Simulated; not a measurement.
## Band structure of LaCuSi

```
CELL_PARAMETERS angstrom
4.26500 0.00000 0.00000
-2.13250 3.69360 0.00000
0.00000 0.00000 8.15400
ATOMIC_POSITIONS crystal
La 0.00000 0.00000 0.00000
La 0.00000 0.00000 0.50000
Si 0.33333 0.66667 0.75000
Si 0.66667 0.33333 0.25000
Cu 0.33333 0.66667 0.25000
Cu 0.66667 0.33333 0.75000
```

Atoms are numbered in the order listed.

The cell is COD entry 1542213, as deposited and not checked against the literature; nothing was relaxed.

No spin–orbit coupling, which matters for the heavy atoms here.

Theory: DFT, PBE, all-electron LAPW, scalar-relativistic.

Sampling and basis: a Γ-centred 8×8×4 k mesh, Fermi–Dirac smearing of 0.05 eV, basis error target 1 meV/atom, no spin polarisation.

Points in fractions of the reciprocal vectors of this cell: Γ (0, 0, 0), M (0.5, 0, 0), K (0.333, 0.333, 0), A (0, 0, 0.5), L (0.5, 0, 0.5), H (0.333, 0.333, 0.5). The path joins them by straight lines in the order Γ–M–K–Γ–A–L–H–A–L; legs that retrace an earlier one aren't tabulated. Energies are in eV from the Fermi level.

Q: Metal or insulator at this level of theory?

A: No gap opens: metallic or semimetallic.

Q: Tabulate bands 56 to 63, counted from the lowest band of the run, along the path.

A: 
```tsv
k (1/Å)	point	band 56	band 57	band 58	band 59	band 60	band 61	band 62	band 63
0.00	Γ	-0.44	-0.44	0.12	0.15	0.74	0.74	1.18	1.22
0.21		-1.15	-0.40	-0.37	-0.17	-0.04	0.21	1.36	1.54
0.43		-2.09	-1.56	-0.93	-0.60	-0.36	0.22	0.83	1.73
0.64		-2.41	-1.61	-1.42	-0.65	-0.42	-0.01	0.38	1.95
0.85	M	-2.66	-1.90	-1.33	-0.47	-0.16	-0.14	-0.02	1.98
0.97		-2.73	-1.70	-1.28	-1.02	-0.23	0.05	0.33	1.91
1.10		-2.75	-1.72	-1.36	-1.14	-0.39	0.27	0.86	1.67
1.22		-2.70	-2.33	-1.13	-0.93	-0.58	0.59	1.30	1.35
1.34	K	-2.66	-2.66	-1.07	-0.75	-0.75	0.94	0.94	1.70
1.59		-2.58	-1.97	-1.11	-0.92	-0.87	0.52	1.22	1.53
1.83		-2.12	-1.82	-0.94	-0.84	-0.70	0.60	0.70	1.71
2.08		-1.29	-0.65	-0.42	-0.24	-0.13	0.24	1.28	1.69
2.32	Γ	-0.44	-0.44	0.12	0.15	0.74	0.74	1.18	1.22
2.42		-0.41	-0.41	-0.20	0.39	0.65	0.65	1.18	1.26
2.52		-0.63	-0.32	-0.32	0.45	0.45	0.61	1.18	1.37
2.61		-1.12	-0.18	-0.18	0.22	0.22	0.83	1.13	1.53
2.71	A	-1.63	0.00	0.00	0.00	0.00	1.02	1.02	1.73
2.92		-1.57	-0.77	-0.77	-0.19	-0.19	1.07	1.07	1.68
3.13		-2.07	-1.04	-1.04	-0.64	-0.64	0.55	0.55	1.73
3.35		-2.75	-1.08	-1.08	-0.68	-0.68	0.21	0.21	1.69
3.56	L	-2.89	-1.27	-1.27	-0.60	-0.60	0.24	0.24	1.62
3.68		-2.88	-1.41	-1.41	-0.60	-0.60	0.26	0.26	1.72
3.81		-2.83	-1.71	-1.71	-0.61	-0.61	0.31	0.31	1.92
3.93		-2.75	-2.00	-2.00	-0.62	-0.62	0.35	0.35	2.04
4.05	H	-2.71	-2.11	-2.11	-0.63	-0.63	0.38	0.38	2.09
4.30		-2.75	-1.83	-1.83	-0.57	-0.57	0.33	0.33	1.92
4.54		-2.18	-1.51	-1.51	-0.48	-0.48	0.60	0.60	1.56
4.79		-1.55	-0.97	-0.97	-0.22	-0.22	1.15	1.15	1.43
5.03	A	-1.63	0.00	0.00	0.00	0.00	1.02	1.02	1.73
```

Run time: the run behind this (6 atoms in its input) took 2.7 min on 2 threads (processor not recorded). The program was a development build.
